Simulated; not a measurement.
# BaGaSnH: one candidate structure, part 2 of 2

Aim: relax BaGaSnH from this start, structure reported for this formula (P3m1, No. 156), and see where it ends.

DFT PBE, scalar-relativistic, plane waves, PAW. The steps go on from the part before.

**3. The relaxation**

The input, input.yaml:

```yaml
crystal:
  lattice:
    - [4.5914004162, 0.0, 0.0]
    - [-2.2957002081, 3.9762693993, 0.0]
    - [0.0, 0.0, 5.4257]
  atoms:
    - { symbol: Ba, position: [0.3333333333, 0.6666666667, 0.0] }
    - { symbol: Ga, position: [0.0, 0.0, 0.5877] }
    - { symbol: Sn, position: [0.6666666667, 0.3333333333, 0.4594] }
    - { symbol: H, position: [0.0, 0.0, 0.9092] }
basis:
  ecutwfc: 420
kpoints:
  mp_grid: { grid: [12, 12, 8] }
hamiltonian:
  xc: pbe
scf:
  occupations: { method: gaussian, width: 0.01 }
output:
  forces: true
  stress: true
  eigenvalues: true
relax:
  adjacent_minimum: "off"
  f_tol: 0.01
  max_steps: 80
  cell: { stress_tol: 0.05 }
```

Launch:

```bash
$ dft run input.yaml --threads 1 --pin off --max-ram 2560MiB --backend cpu --events-out ev --progress --plain --runs-dir out
```

Log:

```text
Warning: RAYON_NUM_THREADS=1 ignored (pool sized by the plan → 1); use --threads N
Engine: dft, aarch64-unknown-linux-gnu
Pseudopotentials: kind: paw
Pseudopotential: Ba, paw, valence charge 10, recommended cutoff 420 eV (normal), Ba.paw
Pseudopotential: Ga, paw, valence charge 13, recommended cutoff 420 eV (normal), Ga.paw
Pseudopotential: Sn, paw, valence charge 14, recommended cutoff 420 eV (normal), Sn.paw
Pseudopotential: H, paw, valence charge 1, recommended cutoff 420 eV (normal), H.paw
Functional definition: PBE
  parameter kappa = 0.804
  parameter beta = 0.06672455060314922
  exchange = pbe_x(kappa = kappa, mu = beta*pi^2/3)
  correlation = pbe_c(beta = beta)
Crystal: 4 atoms, lattice volume = 99.055 Å³
Basis set: ecut = 420 eV, 1921 PW (Γ), exchange–correlation on 64×64×80 points (8 copies of the dense FFT grid, shifted against one another)
Bands: 23, of which v1, the nominal top of the filled ones, is band 19 counted from 1 (18 counted from 0)
Symmetry: 6 space group operations
Space group: P3m1 (ITA 156), of the structure as read, at distance tolerance 4.6e-5 Å
k-points: 131 of 1152 (time reversal used)
Non-local potential: Ba, projectors of the file, l = 0: 3, l = 1: 2, l = 2: 2, l = 3: 2
Non-local potential: Ga, projectors of the file, l = 0: 2, l = 1: 2, l = 2: 3, l = 3: 1
Non-local potential: Sn, projectors of the file, l = 0: 2, l = 1: 2, l = 2: 2, l = 3: 2
Non-local potential: H, projectors of the file, l = 0: 2, l = 1: 1
PAW form: soft (Blöchl's): semilocal exchange-correlation on the pseudo side does not see the compensation charge
PAW one-centre angular grid: Ba, 194 points (default); XC on 64 Gauss nodes
PAW one-centre angular grid: Ga, 590 points (default); XC on 64 Gauss nodes
PAW one-centre angular grid: Sn, 590 points (default); XC on 64 Gauss nodes
PAW one-centre angular grid: H, 110 points (default); XC on 64 Gauss nodes
Initial density: superposition of atomic densities (neutral atoms: chi_scale 0, normalization atom), corrected by the library's trained network
Initial wavefunctions: pseudopotential atomic-orbital guess
Functional: x = pbe(κ = 0.804, μ = 0.2195149727645171), c = pbe(β = 0.06672455060314922)
SCF iter   1: F=—  HF=-15774.712788 eV  |F-HF|=—  |Δ(HF+E_count)|=         —  Δρ=1.77e-3  dr2=4.70e-3  ethr=1.77e-3  ⟨swp⟩=8.4  Hψ=16720  notcnv=0
preconditioner: auto → Resta (q_TF=auto, 2.326 Å⁻¹)  ε∞=3.1  [insulator: Δε(μ)=0.109 eV  Ē_g=15.633 eV  σ=0.010 eV  W_gap=1.00  n_scr=22 (ndim 8)  ℏωp=22.4 eV  f_vac=0.000  D(μ)=0.00/eV (n_scr^D=0)  ε∞_Penn≈3.1]
SCF iter   2: F=—  HF=-15774.711360 eV  |F-HF|=—  |Δ(HF+E_count)|=   1.43e-3  Δρ=1.11e-3  dr2=1.63e-3  ethr=1.24e-5  ⟨swp⟩=3.5  Hψ=8084  notcnv=0
SCF iter   3: F=—  HF=-15774.711475 eV  |F-HF|=—  |Δ(HF+E_count)|=   1.14e-4  Δρ=4.65e-4  dr2=2.49e-4  ethr=4.30e-6  ⟨swp⟩=2.6  Hψ=5339  notcnv=0
SCF iter   4: F=—  HF=-15774.711389 eV  |F-HF|=—  |Δ(HF+E_count)|=   8.55e-5  Δρ=1.59e-4  dr2=3.72e-5  ethr=6.54e-7  ⟨swp⟩=2.0  Hψ=5145  notcnv=0
SCF iter   5: F=—  HF=-15774.711389 eV  |F-HF|=—  |Δ(HF+E_count)|=   2.20e-7  Δρ=7.96e-5  dr2=8.09e-6  ethr=9.78e-8  ⟨swp⟩=2.0  Hψ=5371  notcnv=0
SCF iter   6: F=—  HF=-15774.711391 eV  |F-HF|=—  |Δ(HF+E_count)|=   1.85e-6  Δρ=1.63e-5  dr2=3.64e-7  ethr=2.13e-8  ⟨swp⟩=2.0  Hψ=4716  notcnv=0
SCF iter   7: F=-15774.711392 eV  HF=-15774.711391 eV  |F-HF|=1.33e-8  |Δ(HF+E_count)|=   4.01e-7  Δρ=4.64e-6  dr2=2.58e-8  ethr=2.63e-10  ⟨swp⟩=6.7  Hψ=15021  notcnv=0
SCF 1 converged in 7 iterations: F = -15774.711392 eV  dr2 = 2.58e-8
relax step   1: F+E_penalty+E_count = -15774.71139150 eV  Δ(F+E_penalty+E_count) = +0.000e0 eV  max|allowed force component| = 3.857e-2 eV/Å  Δτ_max = 0.0000 Å  P = -0.028 GPa  Ω = 99.055 Å³  (7 SCF iters, dr2 threshold 1.00e-7 eV, accepted)
Crystal: 4 atoms, lattice volume = 98.203 Å³
Basis set: ecut = 420 eV, 1919 PW (Γ), exchange–correlation on 64×64×80 points (8 copies of the dense FFT grid, shifted against one another)
Initial density: handed on by an earlier stage of this run
Initial wavefunctions: those handed on with the density
iter 1 solved again at ethr=7.07e-6 eV; its pass at ethr=3.10e-3 eV (dr2=2.69e-3 eV) is discarded
SCF iter   1: F=—  HF=-15774.711032 eV  |F-HF|=—  |Δ(HF+E_count)|=         —  Δρ=1.21e-3  dr2=2.69e-3  ethr=7.07e-6  ⟨swp⟩=2.9  Hψ=19446  notcnv=0
preconditioner: auto → Resta (q_TF=auto, 2.329 Å⁻¹)  ε∞=3.1  [insulator: Δε(μ)=0.118 eV  Ē_g=15.625 eV  σ=0.010 eV  W_gap=1.00  n_scr=20 (ndim 8)  ℏωp=22.5 eV  f_vac=0.000  D(μ)=0.00/eV (n_scr^D=0)  ε∞_Penn≈3.1]
SCF iter   2: F=—  HF=-15774.710367 eV  |F-HF|=—  |Δ(HF+E_count)|=   6.65e-4  Δρ=6.23e-4  dr2=5.41e-4  ethr=7.07e-6  ⟨swp⟩=2.7  Hψ=4103  notcnv=0
SCF iter   3: F=—  HF=-15774.710240 eV  |F-HF|=—  |Δ(HF+E_count)|=   1.27e-4  Δρ=1.95e-4  dr2=2.67e-5  ethr=1.42e-6  ⟨swp⟩=2.0  Hψ=5071  notcnv=0
SCF iter   4: F=—  HF=-15774.710223 eV  |F-HF|=—  |Δ(HF+E_count)|=   1.78e-5  Δρ=6.50e-5  dr2=4.50e-6  ethr=7.02e-8  ⟨swp⟩=2.0  Hψ=4738  notcnv=0
SCF iter   5: F=—  HF=-15774.710223 eV  |F-HF|=—  |Δ(HF+E_count)|=   3.28e-7  Δρ=1.39e-5  dr2=2.51e-7  ethr=1.18e-8  ⟨swp⟩=2.7  Hψ=5548  notcnv=0
SCF iter   6: F=-15774.710223 eV  HF=-15774.710223 eV  |F-HF|=1.75e-9  |Δ(HF+E_count)|=   9.40e-8  Δρ=3.56e-6  dr2=1.37e-8  ethr=2.45e-10  ⟨swp⟩=6.3  Hψ=14107  notcnv=0
SCF 2 converged in 6 iterations: F = -15774.710223 eV  dr2 = 1.37e-8
relax step   2: F+E_penalty+E_count = -15774.71022308 eV  Δ(F+E_penalty+E_count) = +1.168e-3 eV  max|allowed force component| = 1.027e-1 eV/Å  Δτ_max = 0.0272 Å  P = +0.157 GPa  Ω = 98.203 Å³  energy of the carried Pulay correction = +1.942e-4 eV  (6 SCF iters, dr2 threshold 9.30e-8 eV, rejected (line search))
Crystal: 4 atoms, lattice volume = 98.762 Å³
iter 1 solved again at ethr=3.98e-6 eV; its pass at ethr=3.10e-3 eV (dr2=1.51e-3 eV) is discarded
SCF iter   1: F=—  HF=-15774.712446 eV  |F-HF|=—  |Δ(HF+E_count)|=         —  Δρ=8.37e-4  dr2=1.58e-3  ethr=3.98e-6  ⟨swp⟩=2.9  Hψ=19312  notcnv=0
preconditioner: auto → Resta (q_TF=auto, 2.327 Å⁻¹)  ε∞=3.1  [insulator: Δε(μ)=0.111 eV  Ē_g=15.653 eV  σ=0.010 eV  W_gap=1.00  n_scr=22 (ndim 8)  ℏωp=22.4 eV  f_vac=0.000  D(μ)=0.00/eV (n_scr^D=0)  ε∞_Penn≈3.1]
SCF iter   2: F=—  HF=-15774.712071 eV  |F-HF|=—  |Δ(HF+E_count)|=   3.75e-4  Δρ=4.34e-4  dr2=3.04e-4  ethr=3.98e-6  ⟨swp⟩=2.1  Hψ=3986  notcnv=0
SCF iter   3: F=—  HF=-15774.712001 eV  |F-HF|=—  |Δ(HF+E_count)|=   7.03e-5  Δρ=1.38e-4  dr2=1.45e-5  ethr=7.99e-7  ⟨swp⟩=2.0  Hψ=4716  notcnv=0
SCF iter   4: F=—  HF=-15774.711992 eV  |F-HF|=—  |Δ(HF+E_count)|=   8.57e-6  Δρ=4.86e-5  dr2=2.44e-6  ethr=3.82e-8  ⟨swp⟩=2.0  Hψ=4721  notcnv=0
SCF iter   5: F=—  HF=-15774.711991 eV  |F-HF|=—  |Δ(HF+E_count)|=   1.39e-6  Δρ=1.11e-5  dr2=1.46e-7  ethr=6.43e-9  ⟨swp⟩=2.3  Hψ=5169  notcnv=0
SCF iter   6: F=—  HF=-15774.711991 eV  |F-HF|=—  |Δ(HF+E_count)|=   6.51e-8  Δρ=2.58e-6  dr2=6.09e-9  ethr=3.84e-10  ⟨swp⟩=2.0  Hψ=4878  notcnv=0
SCF iter   7: F=—  HF=-15774.711991 eV  |F-HF|=—  |Δ(HF+E_count)|=   3.13e-9  Δρ=7.11e-7  dr2=4.72e-10  ethr=1.60e-11  ⟨swp⟩=2.0  Hψ=5394  notcnv=0
SCF iter   8: F=-15774.711991 eV  HF=-15774.711991 eV  |F-HF|=1.82e-12  |Δ(HF+E_count)|=  3.77e-10  Δρ=1.39e-7  dr2=1.79e-11  ethr=1.00e-12  ⟨swp⟩=5.7  Hψ=13509  notcnv=0
SCF 3 converged in 8 iterations: F = -15774.711991 eV  dr2 = 1.79e-11
relax step   3: F+E_penalty+E_count = -15774.71199076 eV  Δ(F+E_penalty+E_count) = -5.993e-4 eV  max|allowed force component| = 1.904e-2 eV/Å  Δτ_max = 0.0092 Å  P = +0.017 GPa  Ω = 98.762 Å³  energy of the carried Pulay correction = +6.655e-5 eV  (8 SCF iters, accepted)
Crystal: 4 atoms, lattice volume = 98.718 Å³
iter 1 solved again at ethr=4.15e-8 eV; its pass at ethr=3.10e-3 eV (dr2=1.58e-5 eV) is discarded
SCF iter   1: F=—  HF=-15774.712094 eV  |F-HF|=—  |Δ(HF+E_count)|=         —  Δρ=8.09e-5  dr2=1.59e-5  ethr=4.15e-8  ⟨swp⟩=2.1  Hψ=18153  notcnv=0
preconditioner: auto → Resta (q_TF=auto, 2.327 Å⁻¹)  ε∞=3.1  [insulator: Δε(μ)=0.106 eV  Ē_g=15.640 eV  σ=0.010 eV  W_gap=1.00  n_scr=20 (ndim 8)  ℏωp=22.4 eV  f_vac=0.000  D(μ)=0.00/eV (n_scr^D=0)  ε∞_Penn≈3.1]
SCF iter   2: F=—  HF=-15774.712093 eV  |F-HF|=—  |Δ(HF+E_count)|=   1.68e-6  Δρ=4.18e-5  dr2=3.23e-6  ethr=4.15e-8  ⟨swp⟩=2.0  Hψ=3440  notcnv=0
SCF iter   3: F=—  HF=-15774.712092 eV  |F-HF|=—  |Δ(HF+E_count)|=   6.56e-7  Δρ=1.59e-5  dr2=2.08e-7  ethr=8.49e-9  ⟨swp⟩=2.0  Hψ=4716  notcnv=0
SCF iter   4: F=—  HF=-15774.712092 eV  |F-HF|=—  |Δ(HF+E_count)|=   1.27e-7  Δρ=5.25e-6  dr2=3.48e-8  ethr=5.47e-10  ⟨swp⟩=2.0  Hψ=4716  notcnv=0
SCF iter   5: F=-15774.712092 eV  HF=-15774.712092 eV  |F-HF|=5.58e-10  |Δ(HF+E_count)|=   1.22e-8  Δρ=1.52e-6  dr2=3.35e-9  ethr=5.96e-11  ⟨swp⟩=5.0  Hψ=12164  notcnv=0
SCF 4 converged in 5 iterations: F = -15774.712092 eV  dr2 = 3.35e-9
relax step   4: F+E_penalty+E_count = -15774.71209201 eV  Δ(F+E_penalty+E_count) = -1.012e-4 eV  max|allowed force component| = 1.308e-2 eV/Å  Δτ_max = 0.0013 Å  P = +0.017 GPa  Ω = 98.718 Å³  energy of the carried Pulay correction = +7.666e-5 eV  (5 SCF iters, dr2 threshold 2.27e-8 eV, accepted)
Crystal: 4 atoms, lattice volume = 98.696 Å³
iter 1 solved again at ethr=5.96e-8 eV; its pass at ethr=3.10e-3 eV (dr2=2.26e-5 eV) is discarded
SCF iter   1: F=—  HF=-15774.712145 eV  |F-HF|=—  |Δ(HF+E_count)|=         —  Δρ=1.05e-4  dr2=2.22e-5  ethr=5.96e-8  ⟨swp⟩=2.1  Hψ=18269  notcnv=0
preconditioner: auto → Resta (q_TF=auto, 2.327 Å⁻¹)  ε∞=3.1  [insulator: Δε(μ)=0.101 eV  Ē_g=15.642 eV  σ=0.010 eV  W_gap=1.00  n_scr=20 (ndim 8)  ℏωp=22.4 eV  f_vac=0.000  D(μ)=0.00/eV (n_scr^D=0)  ε∞_Penn≈3.1]
SCF iter   2: F=—  HF=-15774.712143 eV  |F-HF|=—  |Δ(HF+E_count)|=   1.49e-6  Δρ=5.43e-5  dr2=4.69e-6  ethr=5.84e-8  ⟨swp⟩=2.0  Hψ=3420  notcnv=0
SCF iter   3: F=—  HF=-15774.712140 eV  |F-HF|=—  |Δ(HF+E_count)|=   3.35e-6  Δρ=1.43e-5  dr2=1.81e-7  ethr=1.23e-8  ⟨swp⟩=2.0  Hψ=4716  notcnv=0
SCF iter   4: F=—  HF=-15774.712140 eV  |F-HF|=—  |Δ(HF+E_count)|=   4.93e-8  Δρ=5.50e-6  dr2=3.64e-8  ethr=4.76e-10  ⟨swp⟩=2.0  Hψ=4776  notcnv=0
SCF iter   5: F=-15774.712140 eV  HF=-15774.712140 eV  |F-HF|=2.29e-9  |Δ(HF+E_count)|=   2.27e-9  Δρ=1.89e-6  dr2=4.97e-9  ethr=2.81e-11  ⟨swp⟩=5.2  Hψ=13530  notcnv=0
SCF 5 converged in 5 iterations: F = -15774.712140 eV  dr2 = 4.97e-9
relax step   5: F+E_penalty+E_count = -15774.71213974 eV  Δ(F+E_penalty+E_count) = -4.774e-5 eV  max|allowed force component| = 6.174e-3 eV/Å  Δτ_max = 0.0021 Å  P = +0.004 GPa  Ω = 98.696 Å³  energy of the carried Pulay correction = +8.172e-5 eV  (5 SCF iters, dr2 threshold 1.07e-8 eV, accepted)
Initial wavefunctions: pseudopotential atomic-orbital guess (no wavefunctions were taken with the density)
iter 1 solved again at ethr=5.56e-7 eV; its pass at ethr=3.10e-3 eV (dr2=2.11e-4 eV) is discarded
SCF iter   1: F=—  HF=-15774.711977 eV  |F-HF|=—  |Δ(HF+E_count)|=         —  Δρ=7.26e-5  dr2=1.31e-7  ethr=5.56e-7  ⟨swp⟩=3.0  Hψ=24420  notcnv=0
eigensolver tolerance schedule: the retry pair's looser diagonalisation over-reported the residual by 1615.94 of it (diagonalisation noise at 0.41 of the residual, at the tolerance the schedule requests for it); recorded, not acted on — ethr = c·dr2/N_el stays at c = 1.0e-1
preconditioner: auto → Resta (q_TF=auto, 2.327 Å⁻¹)  ε∞=3.1  [insulator: Δε(μ)=0.101 eV  Ē_g=15.644 eV  σ=0.010 eV  W_gap=1.00  n_scr=20 (ndim 8)  ℏωp=22.4 eV  f_vac=0.000  D(μ)=0.00/eV (n_scr^D=0)  ε∞_Penn≈3.1]
SCF iter   2: F=—  HF=-15774.712035 eV  |F-HF|=—  |Δ(HF+E_count)|=   5.77e-5  Δρ=3.66e-5  dr2=3.24e-8  ethr=3.44e-10  ⟨swp⟩=3.1  Hψ=6565  notcnv=0
SCF iter   3: F=—  HF=-15774.712053 eV  |F-HF|=—  |Δ(HF+E_count)|=   1.86e-5  Δρ=6.36e-6  dr2=1.26e-8  ethr=8.54e-11  ⟨swp⟩=2.0  Hψ=4716  notcnv=0
SCF iter   4: F=—  HF=-15774.712054 eV  |F-HF|=—  |Δ(HF+E_count)|=   2.68e-7  Δρ=1.51e-6  dr2=7.82e-10  ethr=3.32e-11  ⟨swp⟩=2.0  Hψ=4618  notcnv=0
SCF iter   5: F=—  HF=-15774.712054 eV  |F-HF|=—  |Δ(HF+E_count)|=   1.54e-8  Δρ=2.91e-7  dr2=7.29e-11  ethr=2.06e-12  ⟨swp⟩=2.0  Hψ=4716  notcnv=0
SCF iter   6: F=-15774.712054 eV  HF=-15774.712054 eV  |F-HF|=3.27e-11  |Δ(HF+E_count)|=  2.73e-10  Δρ=8.14e-8  dr2=7.51e-12  ethr=1.00e-12  ⟨swp⟩=5.0  Hψ=11616  notcnv=0
SCF 6 converged in 6 iterations: F = -15774.712054 eV  dr2 = 7.51e-12
relax step   6: F+E_penalty+E_count = -15774.71205358 eV  Δ(F+E_penalty+E_count) = +8.617e-5 eV  max|allowed force component| = 6.050e-3 eV/Å  Δτ_max = 0.0000 Å  P = +0.003 GPa  Ω = 98.696 Å³  stress off target by 1.56e-2 GPa  SCF on the basis re-selected at this cell (its energy is not comparable with the rows above)  (6 SCF iters)
basis re-selected at this cell: Δ(F+E_penalty+E_count) = +8.617e-5 eV, ΔP = -0.000 GPa vs the last step (what re-selecting the basis moved, of the pressure what is left beyond the Pulay correction that the steps carried, after the strain that the cell walked since its last selection, with what the two solves' SCF thresholds leave and, on support functions, any second-order correction that the steps lacked; it is no measure of the basis error at this ecutwfc). This SCF's stress stands 1.56e-2 GPa from its target on what of the cell is left free (relax.cell.stress_tol is 5.00e-2 GPa) and its largest allowed force component is 6.05e-3 eV/Å (relax.f_tol is 1.00e-2 eV/Å): within both
SCF converged after 6 iterations
Free energy (F): -15774.712054 eV
Harris-Foulkes:  -15774.712054 eV  (|F-HF|=3.27e-11)
Internal energy: -15774.712054 eV  (E = F + TS)
E sigma→0 (E₀):  -15774.712054 eV
Fermi energy:    8.389855 eV
--- Per-component energies (eV) ---
  E_band       = -211.516606
  E_kinetic    = 484.757961
  E_local      = -3692.752569  (includes V_loc(G=0)·N_el)
  E_nonlocal   = 449.479546
  E_hartree    = 1825.968452
  E_xc         = -628.760728
  E_vxc        = -301.556510  (∫ρ·V_xc dr)
  E_paw        = -11351.702212  (= ΣΔE_a)
  E_vpaw       = -803.380721  (= ΣTr[D̂ρ^β])
  E_aug_tail   = -0.001262  (compensation charges beyond the density's cutoff)
  E_ewald      = -2861.701241
  E_smearing   = -0.000000  (= −TS)
  E_closure    = 0.000000  (closes the sum)
  Σ components = -15774.712054   (vs F -15774.712054, Δ=0.00e0)
--- Forces (eV/Å), atoms counted from 1 ---
  atom   1  Ba     0.00000000    -0.00000000     0.00049519
  atom   2  Ga     0.00000000    -0.00000000    -0.00605013
  atom   3  Sn     0.00000000     0.00000000     0.00016964
  atom   4  H     -0.00000000     0.00000000     0.00538472
  max |Σ_I F_I| component: 5.73e-7 eV/Å
--- Stress (GPa, compression-positive) ---
       -0.002888       0.000000      -0.000000
        0.000000      -0.002888       0.000000
       -0.000000       0.000000       0.015570
  P = ⅓ Tr σ = 0.0033 GPa (0.033 kbar)
--- Band table (eV; the first three rows and the last of 131) ---
  k-point 0: bands = ["-19.5671", "-12.4775", "-12.4775", "-12.4002", "-12.4002", "-12.3841", "-6.4807", "-6.4327", "-6.4327", "-6.4002", "-6.4002", "-4.9076", "-4.6460", "-4.6460", "-0.8509", "3.7347", "6.9991", "7.8237", "7.8237", "8.8817", "11.3560", "11.3560", "11.6395"]
  k-point 1: bands = ["-19.5669", "-12.4775", "-12.4775", "-12.4003", "-12.4003", "-12.3840", "-6.4803", "-6.4326", "-6.4326", "-6.4003", "-6.4003", "-4.9319", "-4.6452", "-4.6452", "-0.7685", "3.5845", "7.1010", "7.8792", "7.8792", "8.9187", "10.8960", "10.8960", "11.4855"]
  k-point 2: bands = ["-19.5662", "-12.4775", "-12.4775", "-12.4005", "-12.4005", "-12.3837", "-6.4794", "-6.4324", "-6.4324", "-6.4006", "-6.4006", "-4.9885", "-4.6434", "-4.6434", "-0.5572", "3.2289", "7.3739", "8.0328", "8.0328", "8.9361", "10.3283", "10.3283", "11.0948"]
  k-point 130: bands = ["-19.5403", "-12.4754", "-12.4752", "-12.4031", "-12.4004", "-12.3781", "-6.4697", "-6.4417", "-6.4234", "-6.4088", "-6.3969", "-4.9556", "-4.8696", "-4.8589", "1.4780", "1.5041", "4.8194", "6.0170", "7.4781", "10.9218", "11.6229", "11.6872", "12.4197"]
--- Relaxed structure (5 steps of the walk, 4 accepted, 1 SCFs on fresh bases) ---
  F+E_penalty+E_count = -15774.71205358 eV   max|allowed force component| = 6.050e-3 eV/Å   (the final SCF, on the basis selected at the relaxed cell)
  cell:  # Å, volume = 98.6958 Å³
    - [4.5975329926219395, -1.4015055823884609e-33, -2.9124802041359033e-18]
    - [-2.2987664963109697, 3.9815803663476936, 1.4562401020679499e-18]
    - [-3.441704580583924e-18, 1.5030651008029053e-33, 5.391606187604798]
  atoms:
    - { symbol: Ba, position: [0.3333333333333334, 0.666666666666667, -0.00022778273514622186] }
    - { symbol: Ga, position: [-6.990488647294498e-20, 3.910278471058819e-34, 0.5872385577790654] }
    - { symbol: Sn, position: [0.6666666666666669, 0.3333333333333334, 0.4578674737190462] }
    - { symbol: H, position: [3.3657793099524575e-19, -1.2872786588155765e-35, 0.911421751237035] }
```

Wall time 3.6 min (1 thread of Arm Neoverse V1, shared host); peak memory 0.56 GiB.

Step by step:

```csv
step,E - E(step 1) (eV/cell),largest force component (eV/Å),pressure (GPa),volume (Å³)
1,0.0000,0.0386,-0.03,99.06
2,0.0012,0.1027,0.16,98.20
3,-0.0006,0.0190,0.02,98.76
4,-0.0007,0.0131,0.02,98.72
5,-0.0007,0.0062,0.00,98.70
6,-0.0007,0.0060,0.00,98.70
```

Step 1 is the start. Step 6 repeats the geometry before it on a plane-wave basis chosen anew for that cell, so its energy need not be comparable with the rows above. Step 2 was tried and not accepted.

|  | before | after | change |
| --- | --- | --- | --- |
| a (Å) | 4.591 | 4.598 | +0.1 % |
| b (Å) | 4.591 | 4.598 | +0.1 % |
| c (Å) | 5.426 | 5.392 | -0.6 % |
| volume (Å³/atom) | 24.76 | 24.67 | -0.4 % |
| shortest distance (Å) | 1.744 | 1.748 | +0.2 % |
| space group (0.01 Å) | P3m1 | P3m1 | same |

The run keeps the 6 symmetry operations of the start, so it could not have lowered the symmetry.

**4. Variant: mp_grid.grid [8, 8, 5], occupations.method cold, occupations.width 0.1**

The input, input.yaml:

```yaml
crystal:
  lattice:
    - [4.5975329926, 0.0, 0.0]
    - [-2.2987664963, 3.9815803663, 0.0]
    - [0.0, 0.0, 5.3916061876]
  atoms:
    - { symbol: Ba, position: [0.3333333333, 0.6666666667, -0.0002277827] }
    - { symbol: Ga, position: [0.0, 0.0, 0.5872385578] }
    - { symbol: Sn, position: [0.6666666667, 0.3333333333, 0.4578674737] }
    - { symbol: H, position: [0.0, 0.0, 0.9114217512] }
basis:
  ecutwfc: 420
kpoints:
  mp_grid: { grid: [8, 8, 5] }
hamiltonian:
  xc: pbe
scf:
  occupations: { method: cold, width: 0.1 }
output:
  forces: true
  eigenvalues: true
  stress: true
```

Launch:

```bash
$ dft run input.yaml --threads 1 --pin off --max-ram 2560MiB --backend cpu --events-out ev --progress --plain --runs-dir out
```

Log, shortened:

```text
Warning: RAYON_NUM_THREADS=1 ignored (pool sized by the plan → 1); use --threads N
[...]
[... 6 set-up lines as earlier in the session ...]
[...]
Crystal: 4 atoms, lattice volume = 98.696 Å³
Basis set: ecut = 420 eV, 1921 PW (Γ), exchange–correlation on 64×64×80 points (8 copies of the dense FFT grid, shifted against one another)
Bands: 23, of which v1, the nominal top of the filled ones, is band 19 counted from 1 (18 counted from 0)
[... 2 set-up lines as earlier in the session ...]
[...]
E sigma→0 (E₀):  -15774.708806 eV
Fermi energy:    8.506866 eV
Smearing:        width narrowed from 0.1000 eV (input) to 0.0574 eV after iteration 7, whose occupations did not sum to the number of electrons (Fermi level in a gap)
Step filling:    the computed levels leave a gap of 0.3942 eV = 6.9 smearing widths at the electron count; against every level under it full and every level over it empty, smearing changes F+E_penalty+E_count by +2.82e-9 meV and its σ→0 estimate by -1.47e-6 meV
[...]
--- Forces (eV/Å), atoms counted from 1 ---
  atom   1  Ba     0.00000000    -0.00000000     0.00017901
  atom   2  Ga     0.00000000    -0.00000000    -0.00415780
  atom   3  Sn    -0.00000000     0.00000000     0.00152842
  atom   4  H     -0.00000000     0.00000000     0.00243780
[...]
--- Stress (GPa, compression-positive) ---
        0.010689       0.000000       0.000000
        0.000000       0.010689      -0.000000
        0.000000      -0.000000      -0.042147
  P = ⅓ Tr σ = -0.0069 GPa (-0.069 kbar)
--- Band table (eV; the first three rows and the last of 40) ---
[... band rows left out ...]
[...]
```

It took 13 s on 1 thread of Arm Neoverse V1, shared host; peak memory 0.37 GiB.

| run | ending | energy change | pressure (GPa) | gap (eV) | force (eV/Å) | cycles | time |
| --- | --- | --- | --- | --- | --- | --- | --- |
| step 3 | converged | 0 | 0.0 | 0.10 | 0.01 | - | 3.6 min |
| variant | converged | +0.8 meV/atom (σ→0) | 0.0 | 0.39 | 0.00 | 9 | 13 s |

Changing the k-point mesh and smearing moves the energy by +0.8 meV/atom (σ→0 values), and the gap on the mesh goes from 0.10 to 0.39 eV. A gap read on a mesh depends on which points the mesh holds, and a coarse mesh shifts the density too.

**5. Results**

What follows sums up all 2 parts. Changes of volume or cell count from the first structure of part 1.

Formation energies count from the elements, computed with the same settings in runs not shown here.

```
                          quantity                                                                       value
                              cell  a = 4.598 Å, b = 4.598 Å, c = 5.392 Å, α = 90.00°, β = 90.00°, γ = 120.00°
                       space group                                                              P3m1 (No. 156)
                            volume                                                               24.67 Å³/atom
                   gap on the mesh                                                                     0.10 eV
formation energy from the elements                                                              -0.517 eV/atom
```

**Reading.** The space group stayed P3m1, and from the first guess the volume went from 24.76 to 24.67 Å³/atom. With -0.52 eV/atom it lies under the elements, which doesn't yet make it stable against other compounds of them.

These are semilocal Kohn-Sham gaps, which aren't the measured quantity. Such gaps usually fall short of the measured ones. Spin-orbit coupling is left out, though the cell holds Sn; it can move the gap.
